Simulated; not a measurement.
Structures of Ti3Sb: which is lowest?

Plane-wave DFT with scalar-relativistic PAW potentials, cutoff 420 eV, Γ-centred meshes chosen by cell and gap, Gaussian smearing with energies taken to zero width. Every cell was relaxed (cell and atoms) in a run of its own, within the symmetry of its start. Functional: PBE.

Relaxed structures (starts from databases or built by putting these elements on another compound's sites):
A. Pm-3m, 4 atoms in the computed cell, a = 4.153 Å; sites (symmetry × multiplicity) Ti 4/mm.m × 3, Sb m-3m × 1; start: built
B. Pm-3n, 8 atoms in the computed cell, a = 5.219 Å; sites (symmetry × multiplicity) Ti -4m.2 × 6, Sb m-3. × 2; start: database
C. I4/mmm, 4 atoms in the computed cell, a = 4.071 Å, c = 8.677 Å; sites (symmetry × multiplicity) Ti -4m2 × 4 + 4/mmm × 2, Sb 4/mmm × 2; start: built

Q: Rank them by energy. Could pressure change the order?

A:
| structure | group | E − E(lowest) (meV/atom) | V (Å³/atom) | gap on mesh (eV) |
| --- | --- | --- | --- | --- |
| B | Pm-3n | 0.0 | 17.77 | 0.00 |
| A | Pm-3m | 38 | 17.91 | 0.00 |
| C | I4/mmm | 55 | 17.98 | 0.00 |

B is lowest, 38 meV/atom under A. The lowest is also the densest of these, so pressure wouldn't bring one of the others in at first order. Other structures may lie lower than all of these, and vibrations aren't counted.

Spin-orbit coupling is left out, which matters for the bands of heavy elements.

Timing: 3 timed runs behind this (PBE cell relaxation; inputs of 4 to 8 atoms) took 68 s to 4.6 min of wall time each, on one thread of Arm Neoverse V1 or Intel Xeon Platinum 8375C (Ice Lake). Launch command: `dft run input.yaml --threads 1 --pin off --max-ram 2560MiB --backend cpu --events-out ev --progress --plain --runs-dir out`. The hosts were shared, and the program was a development build.
